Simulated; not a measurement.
# LiPt: a relaxation

Aim: a sound relaxation of LiPt. The structure is shown as the input types it.

Program: an electronic-structure code. Level of theory: DFT, PBEsol, PAW with the program's default frozen-core files, scalar-relativistic; relaxation of cell and atoms. These are calculated values, not measurements.

2 further runs of the same task are left out: 2 that didn't finish.

## 1. The starting structure

Symmetry: P-6m2, No. 187, hexagonal system. Conventional cell: a = 2.728 Å, b = 2.728 Å, c = 4.226 Å, α = 90.00°, β = 90.00°, γ = 120.00°. Li (site symmetry -6m2) is surrounded by 6 Pt at 2.64 Å and 6 Li at 2.73 Å. Pt (site symmetry -6m2) has 6 Li at 2.64 Å and 6 Pt at 2.73 Å as nearest neighbours.

Structure file:

```
Li Pt
1.0
     2.72800    0.00000    0.00000
    -1.36400    2.36252    0.00000
     0.00000    0.00000    4.22600
Li Pt
1 1
Direct
  0.00000 0.00000 0.50000
  0.66667 0.33333 0.00000
```

## 2. The calculation

input.yaml

```yaml
crystal:
  lattice:
    - [2.72799999999, 0.0, 0.0]
    - [-1.36399999999, 2.36251730151, 0.0]
    - [0.0, 0.0, 4.226]
  atoms:
    - { symbol: Li, position: [0.0, 0.0, 0.5] }
    - { symbol: Pt, position: [0.666666666667, 0.333333333333, 0.0] }
kpoints:
  mp_grid: { grid: [20, 20, 12], kspacing: 0.3 }
scf:
  occupations: { method: fermi_dirac, width: 0.05 }
  max_iter: 100
hamiltonian:
  xc: pbesol
  pseudopotentials: { kind: paw }
relax:
  f_tol: 0.002
  max_steps: 80
  cell: {}
output:
  forces: true
  stress: true
```

On the command line:

```
dft run input.yaml --threads 1 --pin off --max-ram 2560MiB --backend cpu --events-out ev --progress --plain --runs-dir out
```

Q: Will this input give a usable result? If not, why, and what should change?

The program refused the input before any cycle. It says: «invalid value for `kpoints.mp_grid.kspacing`: mutually exclusive with `grid` — set one or the other»

The suspect setting: kpoints.mp_grid.kspacing is 0.3. The k-point mesh is ill-defined.

The cure: delete kpoints.mp_grid.kspacing.
